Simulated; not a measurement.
# Sr3Ti2O7: a single-point run

Aim: the field gradients at the nuclei of Sr3Ti2O7, from a sound single-point run.

Computed with an electronic-structure code (DFT, PBE, plane-wave PAW, default files, scalar-relativistic, frozen cores, unless a step's input says otherwise).

**1. The structure to begin with**

The structure is tetragonal, space group I4/mmm (No. 139). Conventional cell: a = 3.899 Å, b = 3.899 Å, c = 20.400 Å, α = 90.00°, β = 90.00°, γ = 90.00°. Around Sr (site symmetry 4/mmm) lie 12 O at 2.75 to 2.76 Å. Sr (site symmetry 4mm) is surrounded by 9 O at 2.55 to 2.76 Å. Around Ti (site symmetry 4mm) lie 6 O at 1.94 to 1.95 Å. O (site symmetry 4/mmm) has 2 Ti at 1.94 Å and 4 Sr at 2.76 Å as nearest neighbours. O (site symmetry 4mm) is surrounded by 1 Ti at 1.94 Å and 5 Sr at 2.55 to 2.76 Å. Around O (site symmetry 2mm) lie 2 Ti at 1.95 Å and 4 Sr at 2.68 to 2.75 Å.

Structure file:

```
CELL_PARAMETERS angstrom
-1.94950 1.94950 10.20000
1.94950 -1.94950 10.20000
1.94950 1.94950 -10.20000
ATOMIC_POSITIONS crystal
Sr 0.50000 0.50000 0.00000
Sr 0.31500 0.31500 0.00000
Sr 0.68500 0.68500 0.00000
Ti 0.09500 0.09500 0.00000
Ti 0.90500 0.90500 0.00000
O 0.00000 0.00000 0.00000
O 0.19000 0.19000 0.00000
O 0.81000 0.81000 0.00000
O 0.59500 0.09500 0.50000
O 0.09500 0.59500 0.50000
O 0.40500 0.90500 0.50000
O 0.90500 0.40500 0.50000
```

**2. The run**

input.yaml reads:

```yaml
crystal:
  lattice:
    - [-1.9495, 1.9495, 10.2]
    - [1.9495, -1.9495, 10.2]
    - [1.9495, 1.9495, -10.2]
  atoms:
    - { symbol: Sr, position: [0.5, 0.5, 0.0] }
    - { symbol: Sr, position: [0.315, 0.315, 0.0] }
    - { symbol: Sr, position: [0.685, 0.685, 0.0] }
    - { symbol: Ti, position: [0.095, 0.095, 0.0] }
    - { symbol: Ti, position: [0.905, 0.905, 0.0] }
    - { symbol: O, position: [0.0, 0.0, 0.0] }
    - { symbol: O, position: [0.19, 0.19, 0.0] }
    - { symbol: O, position: [0.81, 0.81, 0.0] }
    - { symbol: O, position: [0.595, 0.095, 0.5] }
    - { symbol: O, position: [0.095, 0.595, 0.5] }
    - { symbol: O, position: [0.405, 0.905, 0.5] }
    - { symbol: O, position: [0.905, 0.405, 0.5] }
kpoints:
  mp_grid: { grid: [7, 6, 8] }
scf:
  occupations: { method: fermi_dirac, width: 0.02 }
  max_iter: 75
hamiltonian:
  xc: pbe
  pseudopotentials: { kind: paw, frozen_core: stored }
output:
  forces: true
  stress: true
  populations: true
  efg: { quadrupole_moments_barn: { Sr: 0.305, Ti: 0.247, O: -0.02558 } }
```

Launch:

```bash
> dft run input.yaml --threads 1 --pin off --max-ram 3072MiB --backend cpu --events-out ev --progress --plain --runs-dir out
```

The program printed:

```text
Warning: crystal.symmetry: narrowed to the stabiliser of the k-point mesh — unitary ops 16 → 2; excluded 14 operations that carry a point of the 7×6×8 mesh (shift [0, 0, 0]) off the mesh (the run samples exactly the mesh kpoints.mp_grid names, as under crystal.symmetry.detect: false, and its converged state has the mesh's symmetry, not the crystal's; ε∞, the Born charges and the force constants of a linear response (`dielectric:` by the response, `phonons.method: dfpt`) are averaged over those of the crystal's operations that the state keeps within a tolerance, where `mesh_tensors`, `unaveraged_element` or `gamma_mean_max_change_ev_ang2` stands beside them; a row that `dielectric.field_direction` solves alone is averaged likewise, with nothing beside; a Γ-centred mesh of equal divisions is mapped onto itself by every operation and keeps the whole group, as does a half-shifted one under kpoints.further_shifts: images)
Warning: RAYON_NUM_THREADS=1 ignored (pool sized by the plan → 1); use --threads N
basis.fft_grid_basis auto: the FFT boxes are laid along the combinations [[1, 0, 1], [0, 1, 1], [0, 0, 1]] of the cell's own vectors, 3.899, 3.899 and 10.566 Å long. The dense box has 27×27×72 points. Along the cell's own vectors, as sized, it would have 72×72×72, 7.11 times as many. Of the 16 symmetry operations that the crystal satisfies within crystal.symmetry.tolerance (time reversal apart; of a slab, those that keep its plane) the dense box along the cell's own vectors carries 16, and the one as laid loses 12 of those. basis.fft_grid_basis: typed keeps the cell's own vectors: state it where this run's energies or levels are differenced outside the engine with another run's, or held beside a run that keeps those vectors.
Sr: output.efg is read without spin–orbit coupling, which moves field gradients at and beside such atoms by some per cent and up to a factor of two; PAW files take it under magnetization.noncollinear and magnetization.spin_orbit
Engine: dft, x86_64-unknown-linux-gnu
Pseudopotentials: kind: paw
Pseudopotential: Sr, paw, valence charge 10, recommended cutoff 420 eV (normal), Sr.paw
Pseudopotential: Ti, paw, valence charge 12, recommended cutoff 420 eV (normal), Ti.paw
Pseudopotential: O, paw, valence charge 6, recommended cutoff 420 eV (normal), O.paw
Functional definition: PBE
  parameter kappa = 0.804
  parameter beta = 0.06672455060314922
  exchange = pbe_x(kappa = kappa, mu = beta*pi^2/3)
  correlation = pbe_c(beta = beta)
Crystal: 12 atoms, lattice volume = 155.062 Å³
Basis set: ecut = 420 eV, 3055 PW (Γ), FFT grids on a1+a3, a2+a3, a3, exchange–correlation on 54×54×144 points (8 copies of the dense FFT grid, shifted against one another)
Bands: 60, of which v1, the nominal top of the filled ones, is band 48 counted from 1 (47 counted from 0)
Symmetry: 2 space group operations
k-points: 170 of 336
Non-local potential: Sr, projectors of the file, l = 0: 3, l = 1: 2, l = 2: 2
Non-local potential: Ti, projectors of the file, l = 0: 3, l = 1: 2, l = 2: 3, l = 3: 1
Non-local potential: O, projectors of the file, l = 0: 2, l = 1: 2, l = 2: 1
PAW form: soft (Blöchl's): semilocal exchange-correlation on the pseudo side does not see the compensation charge
PAW one-centre angular grid: Sr, 110 points (default); XC on 64 Gauss nodes
PAW one-centre angular grid: Ti, 590 points (default); XC on 64 Gauss nodes
PAW one-centre angular grid: O, 110 points (default); XC on 64 Gauss nodes
Initial density: superposition of atomic densities (neutral atoms: chi_scale 0, normalization atom), corrected by the library's trained network
Initial wavefunctions: pseudopotential atomic-orbital guess
Functional: x = pbe(κ = 0.804, μ = 0.2195149727645171), c = pbe(β = 0.06672455060314922)
SCF iter   1: F=—  HF=-19623.702260 eV  |F-HF|=—  |Δ(HF+E_count)|=         —  Δρ=1.65e-3  dr2=1.99e-3  ethr=1.77e-3  ⟨swp⟩=9.2  Hψ=49857  notcnv=0  defer=41
preconditioner: auto → Resta (q_TF=auto, 2.519 Å⁻¹)  ε∞=5.0  [insulator: Δε(μ)=2.059 eV  Ē_g=12.783 eV  σ=0.020 eV  W_gap=1.00  n_scr=44 (ndim 8)  ℏωp=25.7 eV  f_vac=0.016  D(μ)=0.00/eV (n_scr^D=0)  ε∞_Penn≈5.0]
SCF iter   2: F=—  HF=-19623.704211 eV  |F-HF|=—  |Δ(HF+E_count)|=   1.95e-3  Δρ=9.13e-4  dr2=8.93e-4  ethr=2.07e-6  ⟨swp⟩=3.1  Hψ=23853  notcnv=0  defer=1020
SCF iter   3: F=—  HF=-19623.704418 eV  |F-HF|=—  |Δ(HF+E_count)|=   2.07e-4  Δρ=4.71e-4  dr2=1.90e-4  ethr=9.30e-7  ⟨swp⟩=2.0  Hψ=13776  notcnv=0  defer=1020
SCF iter   4: F=—  HF=-19623.704530 eV  |F-HF|=—  |Δ(HF+E_count)|=   1.12e-4  Δρ=2.33e-4  dr2=4.82e-5  ethr=1.97e-7  ⟨swp⟩=2.0  Hψ=15463  notcnv=0  defer=1020
SCF iter   5: F=—  HF=-19623.704277 eV  |F-HF|=—  |Δ(HF+E_count)|=   2.53e-4  Δρ=6.67e-5  dr2=8.28e-6  ethr=5.02e-8  ⟨swp⟩=2.0  Hψ=15065  notcnv=0  defer=1020
SCF iter   6: F=—  HF=-19623.704279 eV  |F-HF|=—  |Δ(HF+E_count)|=   2.12e-6  Δρ=3.88e-5  dr2=2.91e-6  ethr=8.63e-9  ⟨swp⟩=2.0  Hψ=12439  notcnv=0  defer=1020
SCF iter   7: F=—  HF=-19623.704279 eV  |F-HF|=—  |Δ(HF+E_count)|=   4.09e-7  Δρ=1.07e-5  dr2=2.91e-7  ethr=3.03e-9  ⟨swp⟩=2.0  Hψ=14099  notcnv=0  defer=1020
SCF iter   8: F=-19623.704280 eV  HF=-19623.704280 eV  |F-HF|=8.64e-9  |Δ(HF+E_count)|=   2.41e-7  Δρ=4.15e-6  dr2=3.19e-8  ethr=1.04e-10  ⟨swp⟩=13.2  Hψ=50582  notcnv=0
SCF 1 converged in 8 iterations: F = -19623.704280 eV  dr2 = 3.19e-8
SCF converged after 8 iterations
Free energy (F): -19623.704280 eV
Harris-Foulkes:  -19623.704280 eV  (|F-HF|=8.64e-9)
Internal energy: -19623.704280 eV  (E = F + TS)
E sigma→0 (E₀):  -19623.704280 eV
Fermi energy:    10.416755 eV
--- Per-component energies (eV) ---
  E_band       = -490.409315
  E_kinetic    = 2521.419369
  E_local      = -6604.138796  (includes V_loc(G=0)·N_el)
  E_nonlocal   = 946.131350
  E_hartree    = 2377.932074
  E_xc         = -1243.007409
  E_vxc        = -1404.623716  (∫ρ·V_xc dr)
  E_paw        = -11280.213215  (= ΣΔE_a)
  E_vpaw       = -705.078744  (= ΣTr[D̂ρ^β])
  E_aug_tail   = 0.017566  (compensation charges beyond the density's cutoff)
  E_ewald      = -6341.845219
  E_smearing   = -0.000000  (= −TS)
  E_closure    = 0.000000  (closes the sum)
  Σ components = -19623.704280   (vs F -19623.704280, Δ=0.00e0)
--- Forces (eV/Å), atoms counted from 1 ---
  atom   1  Sr     0.00000000     0.00000000     0.00000000
  atom   2  Sr    -0.00000189    -0.00000160     0.28274014
  atom   3  Sr     0.00000189     0.00000160    -0.28274014
  atom   4  Ti     0.00000187     0.00000377     0.58750259
  atom   5  Ti    -0.00000187    -0.00000377    -0.58750259
  atom   6  O      0.00000000     0.00000000     0.00000000
  atom   7  O     -0.00000922    -0.00000019     1.06310199
  atom   8  O      0.00000922     0.00000019    -1.06310199
  atom   9  O     -0.00000338     0.00000043    -0.11791184
  atom  10  O      0.00000087    -0.00000305    -0.11790731
  atom  11  O      0.00000338    -0.00000043     0.11791184
  atom  12  O     -0.00000087     0.00000305     0.11790731
  max |Σ_I F_I| component: 0.00e0 eV/Å
--- Stress (GPa, compression-positive) ---
        3.803880      -0.000010      -0.000049
       -0.000010       3.803722       0.000023
       -0.000049       0.000023       5.704801
  P = ⅓ Tr σ = 4.4375 GPa (44.375 kbar)
--- PAW observables at the nuclei: V_zz in 10²¹ V/m², potentials from the cell's mean, atoms counted from 1 ---
  atom   1  Sr V_zz =    +0.452663   η = 0.0005   by run symmetry: allowed   C_q = +3.3383 MHz
            electrostatic potential = -5512.128277 V   contact ρ = none
  atom   2  Sr V_zz =    -3.031130   η = 0.0001   by run symmetry: allowed   C_q = -22.3542 MHz
            electrostatic potential = -5512.014078 V   contact ρ = none
  atom   3  Sr V_zz =    -3.031130   η = 0.0001   by run symmetry: allowed   C_q = -22.3542 MHz
            electrostatic potential = -5512.014078 V   contact ρ = none
  atom   4  Ti V_zz =    -1.777628   η = 0.0002   by run symmetry: allowed   C_q = -10.6168 MHz
            electrostatic potential = -2529.007356 V   contact ρ = none
  atom   5  Ti V_zz =    -1.777628   η = 0.0002   by run symmetry: allowed   C_q = -10.6168 MHz
            electrostatic potential = -2529.007356 V   contact ρ = none
  atom   6  O  V_zz =    +0.581813   η = 0.0004   by run symmetry: allowed   C_q = -0.3599 MHz
            electrostatic potential = -626.406671 V   contact ρ = none
  atom   7  O  V_zz =    -0.568790   η = 0.0004   by run symmetry: allowed   C_q = +0.3518 MHz
            electrostatic potential = -626.507967 V   contact ρ = none
  atom   8  O  V_zz =    -0.568790   η = 0.0004   by run symmetry: allowed   C_q = +0.3518 MHz
            electrostatic potential = -626.507967 V   contact ρ = none
  atom   9  O  V_zz =    +1.219432   η = 0.8163   by run symmetry: allowed   C_q = -0.7542 MHz
            electrostatic potential = -626.292316 V   contact ρ = none
  atom  10  O  V_zz =    +1.219187   η = 0.8166   by run symmetry: allowed   C_q = -0.7541 MHz
            electrostatic potential = -626.292308 V   contact ρ = none
  atom  11  O  V_zz =    +1.219432   η = 0.8163   by run symmetry: allowed   C_q = -0.7542 MHz
            electrostatic potential = -626.292316 V   contact ρ = none
  atom  12  O  V_zz =    +1.219187   η = 0.8166   by run symmetry: allowed   C_q = -0.7541 MHz
            electrostatic potential = -626.292308 V   contact ρ = none
--- Band table (eV; the first three rows and the last of 170) ---
  k-point 0: bands = ["-46.7575", "-46.7568", "-23.3719", "-23.3213", "-23.2423", "-23.0501", "-23.0501", "-23.0484", "-23.0484", "-23.0040", "-23.0029", "-8.2123", "-8.0180", "-7.0147", "-6.9939", "-6.9930", "-6.4655", "-6.4104", "-5.3853", "-5.3853", "-5.2658", "-5.2658", "-5.1816", "-5.1816", "-5.0858", "-4.9496", "-4.7133", "5.8227", "6.6210", "6.6210", "6.6211", "6.6211", "6.8463", "6.9426", "7.4682", "7.4682", "7.5558", "7.5748", "7.9511", "8.0276", "8.0276", "8.3988", "8.3988", "8.8535", "8.8535", "9.0925", "9.1127", "9.1127", "11.4369", "11.5290", "11.9633", "11.9633", "13.1061", "13.1061", "13.9225", "13.9390", "13.9459", "14.1061", "14.6682", "15.1472"]
  k-point 1: bands = ["-46.7571", "-46.7564", "-23.3628", "-23.3202", "-23.2388", "-23.0607", "-23.0589", "-23.0548", "-23.0486", "-23.0117", "-23.0048", "-8.0726", "-7.9382", "-7.0398", "-7.0299", "-6.9789", "-6.6091", "-6.5393", "-5.3901", "-5.2669", "-5.2626", "-5.1744", "-5.1592", "-5.0851", "-5.0579", "-4.8544", "-4.7285", "5.8010", "6.1176", "6.3375", "6.5161", "6.5340", "6.6041", "6.7888", "6.8164", "7.1380", "7.3795", "7.7019", "7.7403", "8.2597", "8.2630", "8.2778", "8.3217", "8.4313", "8.5512", "8.6457", "8.7912", "9.1039", "12.0115", "12.0824", "12.1068", "12.1852", "13.0975", "13.1555", "14.3356", "14.5108", "14.6585", "14.6888", "15.0972", "15.6486"]
  k-point 2: bands = ["-46.7562", "-46.7555", "-23.3412", "-23.3143", "-23.2190", "-23.0860", "-23.0841", "-23.0731", "-23.0561", "-23.0313", "-23.0098", "-7.7521", "-7.7115", "-7.0619", "-6.9801", "-6.9461", "-6.7417", "-6.5931", "-5.3940", "-5.3517", "-5.2904", "-5.2062", "-5.0834", "-5.0604", "-4.9339", "-4.7681", "-4.7070", "5.5111", "5.6858", "5.9140", "5.9489", "6.1183", "6.1896", "6.3016", "6.4328", "6.4891", "6.6243", "6.8607", "7.3084", "7.8957", "7.9868", "8.3804", "8.4434", "8.5628", "8.5694", "8.6986", "8.9207", "9.0137", "12.6618", "12.7455", "12.9013", "13.0029", "13.2697", "13.4034", "14.8681", "15.2096", "15.7363", "16.0869", "16.1100", "16.5449"]
  k-point 169: bands = ["-46.7558", "-46.7551", "-23.3299", "-23.3107", "-23.2076", "-23.0965", "-23.0946", "-23.0836", "-23.0636", "-23.0402", "-23.0108", "-7.6750", "-7.5188", "-7.0750", "-6.9327", "-6.9154", "-6.7429", "-6.5519", "-5.4431", "-5.3642", "-5.3352", "-5.2463", "-5.1088", "-5.0144", "-4.9489", "-4.8111", "-4.7293", "5.3426", "5.5354", "5.8205", "5.8809", "5.9049", "5.9358", "6.0162", "6.1618", "6.1885", "6.4443", "6.7036", "7.3470", "7.8142", "8.0164", "8.2687", "8.5467", "8.6615", "8.7463", "8.7663", "8.8788", "9.1479", "12.9206", "12.9799", "13.2013", "13.3111", "13.4028", "13.5135", "15.0228", "15.2657", "15.8041", "16.5999", "16.6604", "16.6666"]
--- Löwdin populations: 12 sites ---
  site symbol       q [e]
     0     Sr      8.2668
     1     Sr      8.2982
     2     Sr      8.2982
     3     Ti     10.8195
     4     Ti     10.8195
     5      O      6.8743
     6      O      7.0697
     7      O      7.0697
     8      O      6.8884
     9      O      6.8884
    10      O      6.8884
    11      O      6.8884
  spilling = 0.009690 (of n_electrons = 96.000000)
```

Wall time 61 s (1 thread of AMD EPYC 9R14 (Zen 4), shared host); peak memory 1.2 GiB.

**3. Checking the result**

The run converged and reported no error, with warnings (gradients without spin orbit, symmetry narrowed by mesh). Its log warns: «crystal.symmetry: narrowed to the stabiliser of the k-point mesh — unitary ops 16 → 2; excluded 14 operations that carry a point of the 7×6×8 mesh (shift [0, 0 ...»

In the input, kpoints.mp_grid.grid is [7, 6, 8]. The risk: uneven k-mesh. It still converged here, which does not make the setting sound.

Run again and compare: set kpoints.mp_grid.grid to [7, 7, 7].

**4. A check with that setting changed**

Besides the cure, the input differs in scf.max_iter, output requests.

input.yaml: that of step 2 with these lines changed.

```diff
@@ -19,6 +19,5 @@
 kpoints:
-  mp_grid: { grid: [7, 6, 8] }
+  mp_grid: { grid: [7, 7, 7] }
 scf:
   occupations: { method: fermi_dirac, width: 0.02 }
-  max_iter: 75
 hamiltonian:
@@ -31 +30,5 @@
   efg: { quadrupole_moments_barn: { Sr: 0.305, Ti: 0.247, O: -0.02558 } }
+  write_density: true
+  write_potential: true
+  elf: true
+  volumetric_format: npy
```

Launch:

```bash
> dft run input.yaml --threads 1 --pin off --max-ram 3072MiB --backend cpu --events-out ev --progress --plain --runs-dir out
```

Excerpt of the output:

```text
[...]
Basis set: ecut = 420 eV, 3055 PW (Γ), FFT grids on a1−a2, a2, a1+a3, exchange–correlation on 80×144×54 points (8 copies of the dense FFT grid, shifted against one another)
[...]
k-points: 40 of 343
[...]
SCF iter   1: F=—  HF=-19623.701781 eV  |F-HF|=—  |Δ(HF+E_count)|=         —  Δρ=1.64e-3  dr2=1.92e-3  ethr=1.77e-3  ⟨swp⟩=8.7  Hψ=11501  notcnv=0  defer=7
preconditioner: auto → Resta (q_TF=auto, 2.519 Å⁻¹)  ε∞=5.0  [insulator: Δε(μ)=2.075 eV  Ē_g=12.783 eV  σ=0.020 eV  W_gap=1.00  n_scr=44 (ndim 8)  ℏωp=25.7 eV  f_vac=0.017  D(μ)=0.00/eV (n_scr^D=0)  ε∞_Penn≈5.0]
SCF iter   2: F=—  HF=-19623.703731 eV  |F-HF|=—  |Δ(HF+E_count)|=   1.95e-3  Δρ=8.96e-4  dr2=8.43e-4  ethr=2.00e-6  ⟨swp⟩=3.1  Hψ=5621  notcnv=0  defer=242
[...]
SCF iter   7: F=—  HF=-19623.704223 eV  |F-HF|=—  |Δ(HF+E_count)|=   4.40e-7  Δρ=1.04e-5  dr2=2.64e-7  ethr=2.84e-9  ⟨swp⟩=2.0  Hψ=3247  notcnv=0  defer=242
SCF iter   8: F=-19623.704224 eV  HF=-19623.704224 eV  |F-HF|=1.22e-8  |Δ(HF+E_count)|=   2.44e-7  Δρ=3.31e-6  dr2=2.04e-8  ethr=1.04e-10  ⟨swp⟩=17.8  Hψ=19487  notcnv=0
[...]
SCF converged after 8 iterations
Free energy (F): -19623.704224 eV
[...]
E sigma→0 (E₀):  -19623.704224 eV
Fermi energy:    10.398471 eV
[...]
  P = ⅓ Tr σ = 4.4378 GPa (44.378 kbar)
[...]
```

Wall time 17 s (1 thread of AMD EPYC 9R14 (Zen 4), shared host); peak memory 0.63 GiB.

Like atoms gathered into sites:

```tsv
site	atoms	first shell	V_zz (10²¹ V/m²)	η	C_Q (MHz)
Sr1	1	12 O at 2.75–2.76 Å	0.45	0.00	3.34 (⁸⁷Sr)
Sr2	2, 3	9 O at 2.55–2.76 Å	-3.03	0.00	-22.4 (⁸⁷Sr)
Ti	4, 5	6 O at 1.94–1.95 Å	-1.78	0.00	-10.6 (⁴⁹Ti)
O6	6	2 Ti at 1.94 Å, angle 180°; also 4 Sr at 2.76 Å	0.58	0.00	-0.360 (¹⁷O)
O7	7, 8	1 Ti at 1.94 Å; also 5 Sr at 2.55–2.76 Å	-0.57	0.00	0.352 (¹⁷O)
O9	9, 10, 11, 12	2 Ti at 1.95 Å, angle 180°; also 4 Sr at 2.68–2.75 Å	1.22	0.82	-0.753 (¹⁷O)
```

V_zz is the principal component of the electric field gradient with the largest magnitude, η = (V_xx − V_yy)/V_zz and C_Q = eQV_zz/h. Nuclear quadrupole moments: year-2017 set (Pyykkö).

```
       run     ending  energy change  pressure (GPa)  gap (eV)  force (eV/Å)  cycles  time
 first try  converged   0.0 meV/atom             4.4      2.06          1.06       8  61 s
second try  converged              0             4.4      2.08          1.06       8  17 s
```

**5. Results**

| quantity | value |
| --- | --- |
| first try | converged, 8 SCF cycles |
| setting under test | mp_grid.grid [7, 6, 8] |
| second try | converged, 8 SCF cycles |
| energy (zero set by the potentials) | -19623.7042 eV |
| pressure | 4.44 GPa |
| gap on the mesh | 2.08 eV |
| largest force | 1.063 eV/Å |
| largest V_zz in size | 3.03 × 10²¹ V/m² at Sr2 |

In words: Both runs end at the same energy: the doubtful setting did not spoil the result here. The largest force in the second run is 1.063 eV/Å, so the atoms are not at their relaxed places.

These are semilocal Kohn-Sham gaps, which aren't the measured quantity. Such gaps usually fall short of the measured ones.
